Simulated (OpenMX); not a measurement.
Here is an OpenMX 3.8.5 calculation.

run.py

```python
from ase.io import read
from ase.calculators.openmx import OpenMX

atoms = read('POSCAR')

def calculator():
    omx = OpenMX(
        label='SiO2',
        command='openmx',
        nohup=True,
        xc='GGA-PBE',
        kpts=(5, 3, 5),
        system_currentdirectory='./',
        data_path='./DFT_DATA13',
        level_of_fileout=0,
        definition_of_atomic_species=[['Si', 'Si7.0-s2p2d1', 'Si_PBE13'], ['O', 'O6.0-s2p2d1', 'O_PBE13']],
        atoms_speciesandcoordinates_unit='Ang',
        atoms_speciesandcoordinates=[['1', 'Si', '0', '0', '0', 2.0, 2.0], ['2', 'Si', '0', '0', '0', 2.0, 2.0], ['3', 'Si', '0', '0', '0', 2.0, 2.0], ['4', 'Si', '0', '0', '0', 2.0, 2.0], ['5', 'O', '0', '0', '0', 3.0, 3.0], ['6', 'O', '0', '0', '0', 3.0, 3.0], ['7', 'O', '0', '0', '0', 3.0, 3.0], ['8', 'O', '0', '0', '0', 3.0, 3.0], ['9', 'O', '0', '0', '0', 3.0, 3.0], ['10', 'O', '0', '0', '0', 3.0, 3.0], ['11', 'O', '0', '0', '0', 3.0, 3.0], ['12', 'O', '0', '0', '0', 3.0, 3.0]],
        scf_spinpolarization='off',
        scf_electronictemperature=580.226,
        scf_energycutoff=400.0,
        scf_maxiter=100,
        scf_eigenvaluesolver='band',
        scf_mixing_type='rmm-diisk',
        scf_init_mixing_weight=0.05,
        scf_min_mixing_weight=0.001,
        scf_max_mixing_weight=0.3,
        scf_mixing_history=25,
        scf_mixing_startpulay=8,
        scf_criterion=1e-08,
    )
    return omx

atoms.calc = calculator()
print('stress_eV_A3', atoms.get_stress().round(8).tolist())
print('forces_eV_A', atoms.get_forces().round(6).tolist())
print('energy_eV', round(atoms.get_potential_energy(), 6))
```

File POSCAR:

```
SiO2
1.0
    5.1867970000      0.0000000000      0.0000000000
    0.0000000000      8.4647160000      0.0000000000
   -2.5510560000      0.0000000000      4.5616380000
Si O
4 8
Direct
    0.7108990000      0.5635800000      0.3143190000
    0.2891010000      0.0635800000      0.6856810000
    0.3775820000      0.4387900000      0.6476070000
    0.6224180000      0.9387900000      0.3523930000
    0.6664830000      0.7511410000      0.3340170000
    0.4362910000      0.9651080000      0.5237590000
    0.5591830000      0.5122410000      0.9735950000
    0.3335170000      0.2511410000      0.6659830000
    0.5637090000      0.4651080000      0.4762410000
    0.4408170000      0.0122410000      0.0264050000
    0.0613710000      0.5266410000      0.4709360000
    0.9386290000      0.0266410000      0.5290640000
```

Potentials or basis: OpenMX 2013 PBE set, Si7.0-s2p2d1, O6.0-s2p2d1, grid cutoff 400 Ry.

Run with:

```sh
$ python run.py > run.log
```

Predict the pressure.

3.6 GPa.

Predict the largest force.

0.375 eV/Å.

Forces on the atoms (eV/Å):
```
Si  -0.034 -0.062  0.062
Si   0.034 -0.062 -0.062
Si  -0.059  0.015 -0.033
Si   0.059  0.015  0.033
O    0.004 -0.002  0.014
O   -0.114 -0.354  0.048
O    0.131  0.141 -0.040
O   -0.004 -0.002 -0.014
O    0.114 -0.354 -0.048
O   -0.131  0.141  0.040
O    0.111  0.265 -0.046
O   -0.111  0.265  0.046
```

Caveat: an odd mesh through Γ misses points on the zone boundary, where band edges often lie; the basis of atomic orbitals isn't converged, which shifts pressures, moduli and gaps.

Cost: a run of the PBE single point behind this (12 atoms in its input) needed 3.6 min on one thread of Arm Neoverse V1. The host was shared, so the time is rough.
